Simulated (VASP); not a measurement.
# GaSb (Pm-3m) in VASP: further runs

The runs below take GaSb through single point, with PBE.

Program: VASP 6.6.1. These are calculated values, not measurements. Logs are shortened: lines on timing, memory, paths and dates and some standing lists are left out, and cuts for length are marked.

## 1. The cell of the first run

It takes space group Pm-3m (No. 221, cubic). Conventional cell: a = 3.711 Å, b = 3.711 Å, c = 3.711 Å, α = 90.00°, β = 90.00°, γ = 90.00°. Ga (site symmetry m-3m) is surrounded by 8 Sb at 3.21 Å. Sb (site symmetry m-3m) has 8 Ga at 3.21 Å as nearest neighbours.

Measurements of this composition are mostly on another form, of space group No. 216.

## 2. Single point, PBE (Tl replaced by Ga, lengths x 0.951, strained and moved within the space group)

INCAR

```
PREC     = Accurate       # precision mode
ENCUT    = 520            # plane-wave cutoff, eV
EDIFF    = 1E-6           # SCF threshold, eV
ISMEAR   = 0              # smearing method
SIGMA    = 0.1            # smearing width, eV
LREAL    = F              # projectors in reciprocal space
LASPH    = T              # aspherical terms in the spheres
NELM     = 100            # most SCF steps
ALGO     = Normal         # electronic algorithm
ISIF     = 2              # what is computed and relaxed
LWAVE    = F              # write WAVECAR
LCHARG   = F              # write CHGCAR
GGA      = PE             # functional
NBANDS   = 16             # bands
```

KPOINTS

```
Automatic mesh
0
Gamma
  6 6 6
```

POSCAR

```
GaSb
1.0
    3.7111441017      0.0000000000      0.0000000000
    0.0000000000      3.7111441017      0.0000000000
    0.0000000000      0.0000000000      3.7111441017
Ga Sb
1 1
Direct
    0.0000000000      0.0000000000      0.0000000000
    0.5000000000      0.5000000000      0.5000000000
```

Potentials or basis: VASP PAW PBE potentials, release 64 (Ga_d, Sb).

Run with:

```sh
cat potpaw_PBE.64/Ga_d/POTCAR potpaw_PBE.64/Sb/POTCAR > POTCAR
mpirun -np 1 vasp_std > vasp.out
```

OUTCAR:

```text
PREC = Accurate
   ENCUT = 520
   EDIFF = 1E-6
   ISMEAR = 0
   LREAL = F
   LASPH = T
   NELM = 100
   ISIF = 2
   GGA = PE

 ion  position               nearest neighbor table
   1  0.000  0.000  0.000-   2 3.21   2 3.21   2 3.21   2 3.21   2 3.21   2 3.21   2 3.21   2 3.21

   2  0.500  0.500  0.500-   1 3.21   1 3.21   1 3.21   1 3.21   1 3.21   1 3.21   1 3.21   1 3.21

  LATTYP: Found a simple cubic cell.
 ALAT       =     3.7111441017

  Lattice vectors:

 A1 = (   3.7111441017,   0.0000000000,   0.0000000000)
 A2 = (   0.0000000000,   3.7111441017,   0.0000000000)
 A3 = (   0.0000000000,   0.0000000000,   3.7111441017)

Analysis of symmetry for initial positions (statically):
=====================================================================
 Subroutine PRICEL returns:
 Original cell was already a primitive cell.

 Routine SETGRP: Setting up the symmetry group for a
 simple cubic supercell.

 Subroutine GETGRP returns: Found 48 space group operations
 (whereof 48 operations were pure point group operations)
 out of a pool of 48 trial point group operations.

The static configuration has the point symmetry O_h .

Analysis of symmetry for dynamics (positions and initial velocities):
=====================================================================
 Subroutine PRICEL returns:
 Original cell was already a primitive cell.

 Routine SETGRP: Setting up the symmetry group for a
 simple cubic supercell.

 Subroutine GETGRP returns: Found 48 space group operations
 (whereof 48 operations were pure point group operations)
 out of a pool of 48 trial point group operations.

The dynamic configuration has the point symmetry O_h .

 Subroutine INISYM returns: Found 48 space group operations
 (whereof 48 operations are pure point group operations),
 and found     1 'primitive' translations

----------------------------------------------------------------------------------------

                                     Primitive cell

  volume of cell :      51.1121

  direct lattice vectors                    reciprocal lattice vectors
     3.711144102  0.000000000  0.000000000     0.269458682  0.000000000  0.000000000
     0.000000000  3.711144102  0.000000000     0.000000000  0.269458682  0.000000000
     0.000000000  0.000000000  3.711144102     0.000000000  0.000000000  0.269458682

  length of vectors
     3.711144102  3.711144102  3.711144102     0.269458682  0.269458682  0.269458682

  position of ions in fractional coordinates (direct lattice)
     0.000000000  0.000000000  0.000000000
     0.500000000  0.500000000  0.500000000

  ion indices of the primitive-cell ions
   primitive index   ion index
                 1           1
                 2           2

----------------------------------------------------------------------------------------

 KPOINTS: Automatic mesh

Automatic generation of k-mesh.
 Grid dimensions read from file:
 generate k-points for:    6    6    6

 Generating k-lattice:

  Cartesian coordinates                     Fractional coordinates (reciprocal lattice)
     0.044909780  0.000000000  0.000000000     0.166666667  0.000000000  0.000000000
     0.000000000  0.044909780  0.000000000     0.000000000  0.166666667  0.000000000
     0.000000000  0.000000000  0.044909780     0.000000000  0.000000000  0.166666667

  Length of vectors
     0.044909780  0.044909780  0.044909780

  Shift w.r.t. Gamma in fractional coordinates (k-lattice)
     0.000000000  0.000000000  0.000000000

 Subroutine IBZKPT returns following result:
 ===========================================

 Found     20 irreducible k-points:

 Following reciprocal coordinates:
            Coordinates               Weight
  0.000000  0.000000  0.000000      1.000000
  0.166667  0.000000  0.000000      6.000000
  0.333333  0.000000  0.000000      6.000000
  0.500000  0.000000  0.000000      3.000000
  0.166667  0.166667  0.000000     12.000000
  0.333333  0.166667  0.000000     24.000000
[... 12 lines left out ...]
  0.500000  0.500000  0.333333      6.000000
  0.500000  0.500000  0.500000      1.000000
   k-points           NKPTS =     20   k-points in BZ     NKDIM =     20   number of bands    NBANDS=     16
   number of dos      NEDOS =    301   number of ions     NIONS =      2
   total plane-waves  NPLWV =  21952
   dimension x,y,z NGX =    28 NGY =   28 NGZ =   28
   dimension x,y,z NGXF=    56 NGYF=   56 NGZF=   56
   ions per type =               1   1
   NGX,Y,Z   is equivalent  to a cutoff of  12.54, 12.54, 12.54 a.u.
   NGXF,Y,Z  is equivalent  to a cutoff of  25.09, 25.09, 25.09 a.u.
 SYSTEM =  unknown system
   PREC   = accura    normal or accurate (medium, high low for compatibility)
   ISTART =      0    job   : 0-new  1-cont  2-samecut
   ICHARG =      2    charge: 1-file 2-atom 10-const
   ISPIN  =      1    spin polarized calculation?
   LNONCOLLINEAR =      F non collinear calculations
   LSORBIT =      F    spin-orbit coupling
   LASPH  =      T    aspherical Exc in radial PAW
   ENCUT  =  520.0 eV  38.22 Ry    6.18 a.u.   6.90  6.90  6.90*2*pi/ulx,y,z
   NELM   =    100;   NELMIN=  2; NELMDL= -5     # of ELM steps
   EDIFF  = 0.1E-05   stopping-criterion for ELM
   LREAL  =      F    real-space projection
   EDIFFG = 0.1E-04   stopping-criterion for IOM
   NSW    =      0    number of steps for IOM
   IBRION =     -1    ionic relax: 0-MD 1-quasi-New 2-CG
   NFREE  =      0    steps in history (QN), initial steepest desc. (CG)
   ISIF   =      2    stress and relaxation
   ISYM   =      2    0-nonsym 1-usesym 2-fastsym
   POTIM  = 0.5000    time-step for ionic-motion
   TEBEG  =    0.0;   TEEND  =   0.0 temperature during run
   PSTRESS=    0.0 pullay stress
   NELECT =      18.0000    total number of electrons
   NUPDOWN=      -1.0000    fix difference up-down
   EMIN   =  10.00;   EMAX   =-10.00  energy-range for DOS
   EFERMI =   0.00;   METHOD = LEGACY
   ISMEAR =     0;   SIGMA  =   0.10  broadening in eV -4-tet -1-fermi 0-gaus
   EFERMI_NEDOS =   21; number of points for ismear=-14 and -15
   IALGO  =     38    algorithm
   IMIX   =      4    mixing-type and parameters
     AMIX     =   0.40;   BMIX     =  1.00
     AMIX_MAG =   1.60;   BMIX_MAG =  1.00
  volume/ion in A,a.u.               =      25.56       172.46
  Fermi-wavevector in a.u.,A,eV,Ry     =   1.156089  2.184691 18.184747  1.336541
  Thomas-Fermi vector in A             =   2.292712
   LORBIT       =      0    0 simple, 1 ext, 2 COOP (PROOUT), +10 PAW based schemes
   GGA     = PE    functional components
   LHFCALC =     F    Hartree Fock is set to
   AEXX    =    0.0000 exact exchange contribution
   IVDW    =     0    specifies the selected vdW correction
   LEPSILON=     F    determine dielectric tensor
   LRPA    =     F    only Hartree local field effects (RPA)
 non-spin polarized calculation
 Gauss-broadening in eV      SIGMA  =   0.10
  energy-cutoff  :      520.00
  volume of cell :       51.11
 maximum number of plane-waves:      1406
 NGX is ok and might be reduce to    28
   NGX = 13   NGY = 13   NGZ = 13

 number of electron      17.9999993 magnetization

 Free energy of the ion-electron system (eV)
  ---------------------------------------------------
  ext. energy  EPLUGINS =         0.00000000
  ---------------------------------------------------
  free energy    TOTEN  =        -6.75937428 eV

  energy without entropy =       -6.75331798  energy(sigma->0) =       -6.75634613

 E-fermi :   6.0118     XC(G=0): -10.0502

 val. band max:        5.8983277686   @ k =   0.1667   0.0000   0.0000
 cond. band min:       6.0383951592   @ k =   0.5000   0.1667   0.0000
 fundamental gap:      0.1400673906
 Fermi energy:         6.0118168169

 k-point     1 :       0.0000    0.0000    0.0000
  band No.  band energies     occupation
      1      -8.6883      2.00000
      2      -8.6883      2.00000
      3      -8.6525      2.00000
      4      -8.6525      2.00000
      5      -8.6525      2.00000
      6      -5.4370      2.00000
[... 8 lines left out ...]
     15      13.9154      0.00000
     16      18.3577      0.00000

 k-point     2 :       0.1667    0.0000    0.0000
  band No.  band energies     occupation
      1      -8.6876      2.00000
      2      -8.6791      2.00000
      3      -8.6567      2.00000
      4      -8.6567      2.00000
      5      -8.6523      2.00000
      6      -5.1616      2.00000
[... 8 lines left out ...]
     15      12.8508      0.00000
     16      17.0377      0.00000

 k-point     3 :       0.3333    0.0000    0.0000
  band No.  band energies     occupation
      1      -8.6862      2.00000
      2      -8.6652      2.00000
      3      -8.6652      2.00000
      4      -8.6611      2.00000
      5      -8.6519      2.00000
      6      -4.3960      2.00000
[... 8 lines left out ...]
     15      14.6127      0.00000
     16      15.9784      0.00000

 k-point     4 :       0.5000    0.0000    0.0000
  band No.  band energies     occupation
      1      -8.6856      2.00000
      2      -8.6694      2.00000
      3      -8.6694      2.00000
      4      -8.6522      2.00000
      5      -8.6517      2.00000
      6      -3.7156      2.00000
[... 8 lines left out ...]
     15      13.0730      0.00000
     16      19.6906      0.00000
[... 248 lines left out ...]
 k-point    18 :       0.5000    0.3333    0.3333
  band No.  band energies     occupation
      1      -8.6904      2.00000
      2      -8.6849      2.00000
      3      -8.6784      2.00000
      4      -8.6413      2.00000
      5      -8.6315      2.00000
      6      -2.0322      2.00000
[... 8 lines left out ...]
     15      18.6495      0.00000
     16      18.9757      0.00000

 k-point    19 :       0.5000    0.5000    0.3333
  band No.  band energies     occupation
      1      -8.6948      2.00000
      2      -8.6840      2.00000
      3      -8.6840      2.00000
      4      -8.6362      2.00000
      5      -8.6260      2.00000
      6      -1.6546      2.00000
[... 8 lines left out ...]
     15      20.3785      0.00000
     16      20.3821      0.00000

 k-point    20 :       0.5000    0.5000    0.5000
  band No.  band energies     occupation
      1      -8.6904      2.00000
      2      -8.6904      2.00000
      3      -8.6904      2.00000
      4      -8.6258      2.00000
      5      -8.6258      2.00000
      6      -1.3372      2.00000
[... 8 lines left out ...]
     15      22.3826      0.00000
     16      22.3913      0.00000

------------------------ aborting loop because EDIFF is reached ----------------------------------------

  FORCE on cell =-STRESS in cart. coord.  units (eV):
  Direction    XX          YY          ZZ          XY          YZ          ZX
  --------------------------------------------------------------------------------------
  -------------------------------------------------------------------------------------
  Total       -0.9860605     -0.9860605     -0.9860605      0.0000000     -0.0000000      0.0000000
  in kB      -30.9094085    -30.9094085    -30.9094085      0.0000000     -0.0000000      0.0000000
  external PRESSURE =     -30.9094085 kB  Pullay stress =       0.0000000 kB

 VOLUME and BASIS-vectors are now :
 -----------------------------------------------------------------------------
  energy-cutoff  :      520.00
  volume of cell :       51.11
      direct lattice vectors                 reciprocal lattice vectors
     3.711144102  0.000000000  0.000000000     0.269458682  0.000000000  0.000000000
     0.000000000  3.711144102  0.000000000     0.000000000  0.269458682  0.000000000
     0.000000000  0.000000000  3.711144102     0.000000000  0.000000000  0.269458682

 POSITION                                       TOTAL-FORCE (eV/Angst)
 -----------------------------------------------------------------------------------
      0.00000      0.00000      0.00000         0.000000      0.000000      0.000000
      1.85557      1.85557      1.85557         0.000000      0.000000      0.000000
 -----------------------------------------------------------------------------------
    total drift:                               -0.000000      0.000000     -0.000000

  FREE ENERGIE OF THE ION-ELECTRON SYSTEM (eV)
  ---------------------------------------------------
  free  energy   TOTEN  =        -6.7593742818 eV

  energy  without entropy=       -6.7533179805  energy(sigma->0) =       -6.75634613
```

It took 11 s on 1 thread of Intel Xeon Platinum 8559C (Emerald Rapids), shared host; peak memory 0.16 GiB.

What came out:

```yaml
Free_energy: -6.7594 eV
Pressure: -3.1 GPa
Band_gap_on_the_k_mesh: none (metal or under the smearing width)
```

## 3. Single point, PBE (Tl replaced by Ga, lengths x 0.951, strained and moved within the space group)

INCAR

```
SYSTEM = GaSb
  ALGO = Normal
  EDIFF = 1E-6
  ENCUT = 520
  GGA = PE
  ISIF = 2
  ISMEAR = 0
  LASPH = .TRUE.
  LCHARG = .FALSE.
  LREAL = .FALSE.
  LWAVE = .FALSE.
  NBANDS = 16
  NELM = 100
  PREC = Accurate
  SIGMA = 0.1
```

KPOINTS

```
k-points
0
G
  6 6 6
  0 0 0
```

POSCAR

```
GaSb
1.0
    3.7753015694      0.0000000000      0.0000000000
    0.0000000000      3.7753015694      0.0000000000
    0.0000000000      0.0000000000      3.7753015694
Ga Sb
1 1
Direct
    0.0000000000      0.0000000000      0.0000000000
    0.5000000000      0.5000000000      0.5000000000
```

Potentials or basis: VASP PAW PBE potentials, release 64 (Ga_d, Sb).

Run with:

```sh
cat potpaw_PBE.64/Ga_d/POTCAR potpaw_PBE.64/Sb/POTCAR > POTCAR
mpirun -np 1 vasp_std > vasp.out
```

It took 8.3 s on 1 thread of Intel Xeon Platinum 8559C (Emerald Rapids), shared host; peak memory 0.16 GiB.

It converged, with:

- Free energy: -6.6931 eV
- Pressure: -4.7 GPa
- Band gap on the k mesh: none (metal or under the smearing width)

Levels at points of the mesh, in eV from the Fermi level:
| k point | band 7 | band 8 | band 9 | band 10 | band 11 | band 12 |
| --- | --- | --- | --- | --- | --- | --- |
| (0.00, 0.00, 0.00) | -2.77 | -0.35 | -0.35 | -0.35 | 4.26 | 4.26 |
| (0.50, 0.00, 0.00) | -7.00 | 1.43 | 1.43 | 1.68 | 2.28 | 3.58 |
| (0.50, 0.50, 0.00) | -4.72 | -3.99 | -3.99 | 2.30 | 4.86 | 5.64 |
| (0.50, 0.50, 0.50) | -3.40 | -1.97 | -1.97 | -1.97 | -0.17 | -0.17 |
